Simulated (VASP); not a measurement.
# ZrGe2S: work function with PBE

The system is ZrGe2S, a slab with vacuum.

```xyz
8
Lattice="3.6260 0.0000 0.0000 0.0000 3.6260 0.0000 0.0000 0.0000 23.0190" Properties=species:S:1:pos:R:3 pbc="T T T"
Ge    0.0000    0.0000    7.5000
Ge    1.8130    1.8130    7.5000
Ge    0.0000    0.0000   15.5190
Ge    1.8130    1.8130   15.5190
Zr    0.0000    1.8130    9.7132
Zr    1.8130    0.0000   13.3058
S     1.8130    0.0000   10.5312
S     0.0000    1.8130   12.4878
```

```json
{"Program": "VASP 6.6.1", "Task": "work function", "Functional": "PBE", "Potentials or basis": "VASP PAW PBE potentials, release 64 (Ge_d, Zr_sv, S)", "Cutoff": "520 eV", "k mesh": "7 × 7 × 1", "Occupations": "fermi-dirac, width 0.05 eV", "Spin": "no spin polarisation", "Dipole correction": "yes", "Further INCAR settings": "ALGO = Normal; EDIFF = 1e-06; EFIELD = 0.3"}
```

```yaml
Largest_force: 1.437 eV/Å
Band_gap_on_the_k_mesh: none (metal or under the smearing width)
```

Forces on the atoms (eV/Å):
```
Ge   0.000  0.000 -0.673
Ge   0.000  0.000 -0.673
Ge   0.000  0.000  0.670
Ge   0.000  0.000  0.670
Zr   0.000  0.000  1.437
Zr   0.000  0.000 -1.433
S    0.000  0.000  0.103
S    0.000  0.000 -0.101
```

Levels at points of the mesh, in eV from the Fermi level:
```
           k point  band 44  band 45  band 46  band 47  band 48  band 49
(0.00, 0.00, 0.00)    -1.67    -1.67    -1.08    -0.28     0.03     1.43
```

Run time: 12 min on 1 thread of Intel(R) Xeon(R) Platinum 8259CL CPU @ 2.50GHz (Skylake/Cascade Lake), with other jobs on the host, peak memory 0.42 GiB.
